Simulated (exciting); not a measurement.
# YS: energy against volume and a worked fit

It takes space group Fm-3m (No. 225, cubic). The conventional cell has a = 5.487 Å, b = 5.487 Å, c = 5.487 Å, α = 90.00°, β = 90.00°, γ = 90.00°. Y (site symmetry m-3m) has 6 S at 2.74 Å as nearest neighbours. Around S (site symmetry m-3m) lie 6 Y at 2.74 Å.

The cell was scaled at fixed shape and fractions and run with exciting, all-electron LAPW+lo, shipped species files, valence relativity iora*; PBEsol, k mesh 8 × 8 × 8 on the cell of 2 atoms, fermi-dirac occupations of 0.05 eV, no spin polarisation, no spin-orbit coupling. Energies are those that the program minimises, any entropy of the smearing included. For a metal such a mesh isn't converged to the digits shown.

```csv
V (Å³/atom),energy over the lowest row (meV/atom)
19.4140,15.48
19.8270,4.71
20.2401,0.00
20.6531,?
21.0662,7.03
21.4793,17.55
21.8923,32.21
```

Problem. Fit the third-order Birch-Murnaghan form, give V0, B0 and B′, and predict the energy left open.

Solution. With y = (V0/V)^(2/3), E = E0 + (9 V0 B0/16) [(y - 1)³ B′ + (y - 1)² (6 - 4y)]. Least squares through the rows shown give V0 = 20.3706 Å³/atom, E0 = -0.23 meV, B0 = 103.4 GPa (1 eV/Å³ = 160.218 GPa) and B′ = 4.09, with a largest miss of 0.04 meV. At V = 20.6531 the form with these constants gives 1.00 meV; the run gave 1.00 meV an atom.
